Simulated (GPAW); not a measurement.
Crystal: SbAs.

```
CELL_PARAMETERS angstrom
2.03271 1.17359 3.71659
-2.03271 1.17359 3.71659
0.00000 -2.34718 3.71659
ATOMIC_POSITIONS crystal
Sb 0.22910 0.22910 0.22910
As 0.77090 0.77090 0.77090
```

The cell is a database's computed one.

* Program: GPAW 26.7.0
* Task: relaxation of cell and atoms
* Functional: PBE
* Dispersion: D3(BJ)
* Potentials or basis: GPAW PAW data sets (gpaw-data 1.2.1)
* Cutoff: 600 eV
* Basis: pw
* k mesh: 6 × 6 × 6
* Occupations: fermi-dirac, width 0.05 eV
* Spin: no spin polarisation

At the start: pressure -1.8 GPa; volume 26.60 Å³/atom.

Problem. How do energy, volume and symmetry change on relaxing?

Solution. Over 8 steps the energy falls by 14.4 meV/atom and the volume is 25.08 Å³/atom (-5.7 %); space group R3m (No. 160, to 0.05 Å).

The path:
```csv
step,energy change (eV),largest force (eV/Å),pressure (GPa),volume (Å³)
1,0.0000,0.1099,-1.84,53.20
2,-0.0043,0.1305,-1.52,52.85
3,-0.0185,0.2218,0.66,50.60
4,-0.0206,0.1831,0.61,50.51
5,-0.0272,0.0435,0.10,50.17
6,-0.0275,0.0612,0.02,50.16
7,-0.0284,0.0716,-0.10,50.14
8,-0.0288,0.0484,-0.11,50.16
```

Final structure:
```yaml
crystal:
  lattice:
    - [2.02362, 1.16834, 3.53586]
    - [-2.02362, 1.16834, 3.53586]
    - [0.00000, -2.33667, 3.53586]
  atoms:
    - { symbol: Sb, position: [0.23332, 0.23332, 0.23332] }
    - { symbol: As, position: [0.76668, 0.76668, 0.76668] }
```

Caveat: the real-space grid changes only in steps as the cell moves; pairwise dispersion overbinds metals, which lowers pressure and volume.

Time and hardware: a run of the PBE+D3(BJ) cell relaxation behind this (2 atoms in its input) needed 2.1 min of wall time on one thread of Arm Neoverse V1. The host was shared, so the time is rough.
